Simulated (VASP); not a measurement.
**PdS: single point with LDA**

The system is PdS.

```
Pd S
1.0
     6.47462    0.00000    0.00000
     0.00000    6.47462    0.00000
     0.00000    0.00000    6.67601
Pd S
8 8
Cartesian
  0.0481 -0.0270 1.7089
  -0.0145 -0.0413 5.0693
  0.0056 3.2747 -0.0158
  3.2546 -0.0137 3.3601
  3.0933 1.6646 0.0439
  4.8266 3.0008 3.3608
  3.4267 4.7912 -0.1264
  1.5769 3.4971 3.3712
  1.2319 2.1836 1.5428
  4.5921 1.0351 4.8549
  5.0961 4.6456 1.4964
  2.2779 5.1558 4.8055
  5.0945 4.4874 5.2396
  1.9517 5.2652 1.8323
  1.2785 2.0760 5.0294
  4.4789 1.4205 1.8361
```

| Property | Result |
| --- | --- |
| Program | VASP 6.6.1 |
| Task | single point |
| Functional | LDA |
| Potentials or basis | VASP PAW LDA potentials, release 64 (Pd, S) |
| Cutoff | 520 eV |
| k mesh | 3 × 3 × 2 |
| Occupations | fermi-dirac, width 0.05 eV |
| Spin | no spin polarisation |

| Property | Result |
| --- | --- |
| Pressure | -4.0 GPa |
| Largest force | 3.538 eV/Å |
| Band gap on the k mesh | none (metal or under the smearing width) |

Forces in eV/Å, atoms in the order of the input:
```
Pd  -0.879  1.620 -0.252
Pd   1.553 -0.532 -0.210
Pd  -0.713  0.634 -0.067
Pd   0.794  0.765 -1.368
Pd  -0.476  0.533 -0.551
Pd  -0.070  0.903  0.464
Pd  -0.310  0.004  3.220
Pd   0.649  0.593 -1.022
S    0.180 -1.533 -0.647
S   -1.228  2.022  0.195
S    1.052 -1.288  0.639
S   -3.452  0.437 -0.642
S    2.650 -0.857 -1.484
S    0.287 -0.183 -0.169
S   -0.251 -1.397  1.993
S    0.213 -1.720 -0.100
```

Stress tensor (GPa, compression positive):
```
-3.58 -0.25  2.47
-0.25 -5.39 -0.61
 2.47 -0.61 -3.16
```

Levels at points of the mesh, in eV from the Fermi level:
```tsv
k point	band 61	band 62	band 63	band 64	band 65	band 66	band 67	band 68
(0.00, 0.00, 0.00)	-0.42	-0.33	-0.31	-0.24	-0.09	1.82	1.95	2.08
(0.00, 0.00, 0.50)	-0.42	-0.33	-0.13	-0.06	0.81	0.93	1.57	1.65
```

Run time: 4 min on 1 thread of Intel(R) Xeon(R) Platinum 8259CL CPU @ 2.50GHz (Skylake/Cascade Lake), with other jobs on the host, peak memory 0.33 GiB.

Caveat: the k mesh is coarse (spacing up to 0.47 Å⁻¹), so the values aren't converged; forces of over 1 eV/Å show positions far from the minimum, so gaps and moduli don't describe the material at rest.
